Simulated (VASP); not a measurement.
# GaP (P6_3mc) in VASP: notebook

Aim: see how the results for GaP move with the level of theory and the settings. Levels: rev-vdW-DF2, vdW-DF. Tasks: relaxation of cell and atoms.

Program: VASP 6.6.1. These are calculated values, not measurements. Logs are shortened: lines on timing, memory, paths and dates and some standing lists are left out, and cuts for length are marked.

## 1. The crystal as given

It takes space group P6_3mc (No. 186, hexagonal). Conventional cell: a = 3.842 Å, b = 3.842 Å, c = 6.333 Å, α = 90.00°, β = 90.00°, γ = 120.00°. Ga (site symmetry 3m) has 4 P at 2.36 to 2.37 Å as nearest neighbours. Around P (site symmetry 3m) lie 4 Ga at 2.36 to 2.37 Å.

Measurements of this composition are mostly on another form, of space group No. 216.

## 2. Relaxation of cell and atoms, rev-vdW-DF2

Contents of INCAR:

```
SYSTEM = GaP
  PREC = Accurate
  ENCUT = 600
  EDIFF = 1E-6
  ISMEAR = -1
  SIGMA = 0.05
  LREAL = .False.
  LASPH = .True.
  NELM = 60
  ALGO = Normal
  ISIF = 3
  LWAVE = .False.
  LCHARG = .False.
  GGA = MK
  LUSE_VDW = .True.
  AGGAC = 0.0
  PARAM1 = 0.1234
  PARAM2 = 0.711357
  ZAB_VDW = -1.8867
  IBRION = 2
  NSW = 40
  EDIFFG = -0.02
```

Contents of KPOINTS:

```
regular mesh
0
Gamma
  8 8 4
  0 0 0
```

Contents of POSCAR:

```
GaP
1.0
    3.8417188846      0.0000000000      0.0000000000
   -1.9208594423      3.3270261483      0.0000000000
    0.0000000000      0.0000000000      6.3329327300
Ga P
2 2
Direct
    0.3333333333      0.6666666667      0.0000544900
    0.6666666667      0.3333333333      0.5000544900
    0.3333333333      0.6666666667      0.3739455100
    0.6666666667      0.3333333333      0.8739455100
```

Potentials or basis: VASP PAW PBE potentials, release 64 (Ga_d, P).

On the command line:

```bash
> cat potpaw_PBE.64/Ga_d/POTCAR potpaw_PBE.64/P/POTCAR > POTCAR
> mpirun -np 1 vasp_std > vasp.out
```

OUTCAR:

```text
SYSTEM = GaP
   PREC = Accurate
   ENCUT = 600
   EDIFF = 1E-6
   ISMEAR = -1
   LREAL = .False.
   LASPH = .True.
   NELM = 60
   ISIF = 3
   GGA = MK
   IBRION = 2
   NSW = 40
   EDIFFG = -0.02

 ion  position               nearest neighbor table
   1  0.333  0.667  0.000-   4 2.36   4 2.36   4 2.36   3 2.37
   2  0.667  0.333  0.500-   3 2.36   3 2.36   3 2.36   4 2.37
   3  0.333  0.667  0.374-   2 2.36   2 2.36   2 2.36   1 2.37
   4  0.667  0.333  0.874-   1 2.36   1 2.36   1 2.36   2 2.37

  LATTYP: Found a hexagonal cell.
 ALAT       =     3.8417188846
 C/A-ratio  =     1.6484633364

  Lattice vectors:

 A1 = (   3.8417188846,   0.0000000000,   0.0000000000)
 A2 = (  -1.9208594423,   3.3270261483,   0.0000000000)
 A3 = (   0.0000000000,   0.0000000000,   6.3329327300)

Analysis of symmetry for initial positions (statically):
=====================================================================
 Subroutine PRICEL returns:
 Original cell was already a primitive cell.

 Routine SETGRP: Setting up the symmetry group for a
 hexagonal supercell.

 Subroutine GETGRP returns: Found 12 space group operations
 (whereof  6 operations were pure point group operations)
 out of a pool of 24 trial point group operations.

The static configuration has the point symmetry C_3v.
 The point group associated with its full space group is C_6v.

Analysis of symmetry for dynamics (positions and initial velocities):
=====================================================================
 Subroutine PRICEL returns:
 Original cell was already a primitive cell.

 Routine SETGRP: Setting up the symmetry group for a
 hexagonal supercell.

 Subroutine GETGRP returns: Found 12 space group operations
 (whereof  6 operations were pure point group operations)
 out of a pool of 24 trial point group operations.

The dynamic configuration has the point symmetry C_3v.
 The point group associated with its full space group is C_6v.

 Subroutine INISYM returns: Found 12 space group operations
 (whereof  6 operations are pure point group operations),
 and found     1 'primitive' translations

----------------------------------------------------------------------------------------

                                     Primitive cell

  volume of cell :      80.9444

  direct lattice vectors                    reciprocal lattice vectors
     3.841718885  0.000000000  0.000000000     0.260300150  0.150284361  0.000000000
    -1.920859442  3.327026148  0.000000000     0.000000000  0.300568723  0.000000000
     0.000000000  0.000000000  6.332932730     0.000000000  0.000000000  0.157904725

  length of vectors
     3.841718885  3.841718885  6.332932730     0.300568723  0.300568723  0.157904725

  position of ions in fractional coordinates (direct lattice)
     0.333333333  0.666666667  0.000054490
     0.666666667  0.333333333  0.500054490
     0.333333333  0.666666667  0.373945510
     0.666666667  0.333333333  0.873945510

  ion indices of the primitive-cell ions
   primitive index   ion index
                 1           1
                 2           2
                 3           3
                 4           4

----------------------------------------------------------------------------------------

 KPOINTS: regular mesh

Automatic generation of k-mesh.
 Grid dimensions read from file:
 generate k-points for:    8    8    4

 Generating k-lattice:

  Cartesian coordinates                     Fractional coordinates (reciprocal lattice)
     0.032537519  0.018785545  0.000000000     0.125000000 -0.000000000  0.000000000
     0.000000000  0.037571090  0.000000000     0.000000000  0.125000000  0.000000000
     0.000000000  0.000000000  0.039476181     0.000000000  0.000000000  0.250000000

  Length of vectors
     0.037571090  0.037571090  0.039476181

  Shift w.r.t. Gamma in fractional coordinates (k-lattice)
     0.000000000  0.000000000  0.000000000

 Subroutine IBZKPT returns following result:
 ===========================================

 Found     30 irreducible k-points:

 Following reciprocal coordinates:
            Coordinates               Weight
  0.000000  0.000000  0.000000      1.000000
  0.125000  0.000000  0.000000      6.000000
  0.250000  0.000000  0.000000      6.000000
  0.375000  0.000000  0.000000      6.000000
  0.500000  0.000000  0.000000      3.000000
  0.125000  0.125000  0.000000      6.000000
[... 16 lines left out ...]
  0.250000  0.000000  0.500000      6.000000
  0.375000  0.000000  0.500000      6.000000
 [... further k-points ...]
   k-points           NKPTS =     30   k-points in BZ     NKDIM =     30   number of bands    NBANDS=     22
   number of dos      NEDOS =    301   number of ions     NIONS =      4
   total plane-waves  NPLWV =  55296
   dimension x,y,z NGX =    32 NGY =   32 NGZ =   54
   dimension x,y,z NGXF=    64 NGYF=   64 NGZF=  108
   ions per type =               2   2
   NGX,Y,Z   is equivalent  to a cutoff of  13.85, 13.85, 14.18 a.u.
   NGXF,Y,Z  is equivalent  to a cutoff of  27.70, 27.70, 28.35 a.u.
 SYSTEM =  GaP
   PREC   = accura    normal or accurate (medium, high low for compatibility)
   ISTART =      0    job   : 0-new  1-cont  2-samecut
   ICHARG =      2    charge: 1-file 2-atom 10-const
   ISPIN  =      1    spin polarized calculation?
   LNONCOLLINEAR =      F non collinear calculations
   LSORBIT =      F    spin-orbit coupling
   LASPH  =      T    aspherical Exc in radial PAW
   ENCUT  =  600.0 eV  44.10 Ry    6.64 a.u.   7.67  7.67 12.65*2*pi/ulx,y,z
   NELM   =     60;   NELMIN=  2; NELMDL= -5     # of ELM steps
   EDIFF  = 0.1E-05   stopping-criterion for ELM
   LREAL  =      F    real-space projection
   EDIFFG = -.2E-01   stopping-criterion for IOM
   NSW    =     40    number of steps for IOM
   IBRION =      2    ionic relax: 0-MD 1-quasi-New 2-CG
   NFREE  =      1    steps in history (QN), initial steepest desc. (CG)
   ISIF   =      3    stress and relaxation
   ISYM   =      2    0-nonsym 1-usesym 2-fastsym
   POTIM  = 0.5000    time-step for ionic-motion
   TEBEG  =    0.0;   TEEND  =   0.0 temperature during run
   PSTRESS=    0.0 pullay stress
   NELECT =      36.0000    total number of electrons
   NUPDOWN=      -1.0000    fix difference up-down
   EMIN   =  10.00;   EMAX   =-10.00  energy-range for DOS
   EFERMI =   0.00;   METHOD = LEGACY
   ISMEAR =    -1;   SIGMA  =   0.05  broadening in eV -4-tet -1-fermi 0-gaus
   EFERMI_NEDOS =   21; number of points for ismear=-14 and -15
   IALGO  =     38    algorithm
   IMIX   =      4    mixing-type and parameters
     AMIX     =   0.40;   BMIX     =  1.00
     AMIX_MAG =   1.60;   BMIX_MAG =  1.00
  volume/ion in A,a.u.               =      20.24       136.56
  Fermi-wavevector in a.u.,A,eV,Ry     =   1.249626  2.361451 21.246389  1.561566
  Thomas-Fermi vector in A             =   2.383658
   LORBIT       =      0    0 simple, 1 ext, 2 COOP (PROOUT), +10 PAW based schemes
   GGA     = MK    functional components
   LHFCALC =     F    Hartree Fock is set to
   AEXX    =    0.0000 exact exchange contribution
   IVDW_NL    =     1    kernel type
   BPARAM     = 6.3000
   IVDW    =     0    specifies the selected vdW correction
   LEPSILON=     F    determine dielectric tensor
   LRPA    =     F    only Hartree local field effects (RPA)
 conjugate gradient relaxation of ions
 non-spin polarized calculation
  energy-cutoff  :      600.00
  volume of cell :       80.94
 maximum number of plane-waves:      2743
 NGX is ok and might be reduce to    32
   NGX = 15   NGY = 15   NGZ = 25

--------------------------------------- Ionic step        1  -------------------------------------------

 number of electron      36.0000003 magnetization

 Free energy of the ion-electron system (eV)
  ---------------------------------------------------
  ext. energy  EPLUGINS =         0.00000000
  ---------------------------------------------------
  free energy    TOTEN  =        -9.88009756 eV

  energy without entropy =       -9.88009752  energy(sigma->0) =       -9.88009754

------------------------ aborting loop because EDIFF is reached ----------------------------------------

  FORCE on cell =-STRESS in cart. coord.  units (eV):
  Direction    XX          YY          ZZ          XY          YZ          ZX
  --------------------------------------------------------------------------------------
  -------------------------------------------------------------------------------------
  Total        0.5336508      0.5336508      0.6078710      0.0000000      0.0000000      0.0000000
  in kB       10.5628486     10.5628486     12.0319318      0.0000000      0.0000000      0.0000000
  external PRESSURE =      11.0525430 kB  Pullay stress =       0.0000000 kB
[... 65 lines left out ...]
Total vdW correction in eV:      6.3807808

--------------------------------------- Ionic step        3  -------------------------------------------

 number of electron      36.0000007 magnetization

 Free energy of the ion-electron system (eV)
  ---------------------------------------------------
  ext. energy  EPLUGINS =         0.00000000
  ---------------------------------------------------
  free energy    TOTEN  =        -9.88420272 eV

  energy without entropy =       -9.88420267  energy(sigma->0) =       -9.88420270

 E-fermi :   5.1870     XC(G=0):  -9.8701

 val. band max:        4.5316889342   @ k =   0.0000   0.0000   0.0000
 cond. band min:       5.8144705889   @ k =   0.0000   0.0000   0.0000
 fundamental gap:      1.2827816547
 Fermi energy:         5.1870175432

 k-point     1 :       0.0000    0.0000    0.0000
  band No.  band energies     occupation
      1     -10.2562      2.00000
      2     -10.1825      2.00000
      3     -10.1777      2.00000
      4     -10.1777      2.00000
      5     -10.1640      2.00000
      6     -10.1640      2.00000
[... 574 lines left out ...]
      6     -10.1442      2.00000
[... 14 lines left out ...]
     21       7.9942      0.00000
     22       7.9942      0.00000

 [... further k-points ...]

------------------------ aborting loop because EDIFF is reached ----------------------------------------

  FORCE on cell =-STRESS in cart. coord.  units (eV):
  Direction    XX          YY          ZZ          XY          YZ          ZX
  --------------------------------------------------------------------------------------
  -------------------------------------------------------------------------------------
  Total        0.0198015      0.0198015      0.0437890      0.0000000      0.0000000      0.0000000
  in kB        0.3863721      0.3863721      0.8544244      0.0000000      0.0000000      0.0000000
  external PRESSURE =       0.5423895 kB  Pullay stress =       0.0000000 kB
[... 19 lines left out ...]
  FREE ENERGIE OF THE ION-ELECTRON SYSTEM (eV)
  ---------------------------------------------------
  free  energy   TOTEN  =        -9.8842027238 eV

  energy  without entropy=       -9.8842026742  energy(sigma->0) =       -9.88420270

Total vdW correction in eV:      6.3704599

 reached required accuracy - stopping structural energy minimisation
```

Run time: 2.6 min. Hardware: 1 thread of AMD EPYC 9R45 (Zen 5), shared host; peak memory 0.52 GiB.

Results:

```yaml
Free_energy: -9.8842 eV
Relaxed_volume: 20.53 Å³/atom
Relaxed_cell: a = 3.859 Å, b = 3.859 Å, c = 6.366 Å, α = 90.00°, β = 90.00°, γ = 120.00°
Space_group_after_relaxing_to_0.05_Å: P6_3mc (No. 186)
Energy_gained_by_relaxing: 1.0 meV/atom
Ionic_steps: 3
Pressure_after_relaxing: 0.1 GPa
Largest_force_after_relaxing: 0.004 eV/Å
Band_gap_on_the_k_mesh: 1.28 eV, direct
```

Forces in eV/Å, atoms in the order of the input:
```
Ga   0.000  0.000  0.004
Ga   0.000  0.000  0.004
P    0.000  0.000 -0.004
P    0.000  0.000 -0.004
```

The path:
```tsv
step	energy change (eV)	largest force (eV/Å)	pressure (GPa)	volume (Å³)
1	0.0000	0.0103	1.11	80.94
2	-0.0034	0.0004	-0.46	82.59
3	-0.0041	0.0041	0.05	82.11
```

Final structure:
```
Ga P
1.0
     3.85928    0.00000    0.00000
    -1.92964    3.34223    0.00000
     0.00000    0.00000    6.36590
Ga P
2 2
Direct
  0.33333 0.66667 0.00011
  0.66667 0.33333 0.50011
  0.33333 0.66667 0.37389
  0.66667 0.33333 0.87389
```

Levels at points of the mesh, in eV from the valence-band top:
| k point | band 15 | band 16 | band 17 | band 18 | band 19 | band 20 | band 21 | band 22 |
| --- | --- | --- | --- | --- | --- | --- | --- | --- |
| (0.00, 0.00, 0.00) | -1.22 | -0.19 | 0.00 | 0.00 | 1.28 | 1.62 | 3.63 | 3.63 |
| (0.50, 0.00, 0.00) | -4.14 | -2.70 | -2.43 | -1.19 | 1.49 | 2.78 | 3.75 | 4.62 |
| (0.00, 0.00, 0.50) | -0.69 | -0.69 | -0.69 | -0.69 | 2.04 | 2.04 | 4.40 | 4.40 |
| (0.50, 0.00, 0.50) | -2.16 | -2.16 | -2.07 | -2.07 | 1.61 | 1.61 | 3.04 | 3.04 |

Caveat: the PAW data sets were made with another functional, which shifts forces and pressure a little. A k mesh can miss the band edges.

(Part 1 of 2 ends here.)
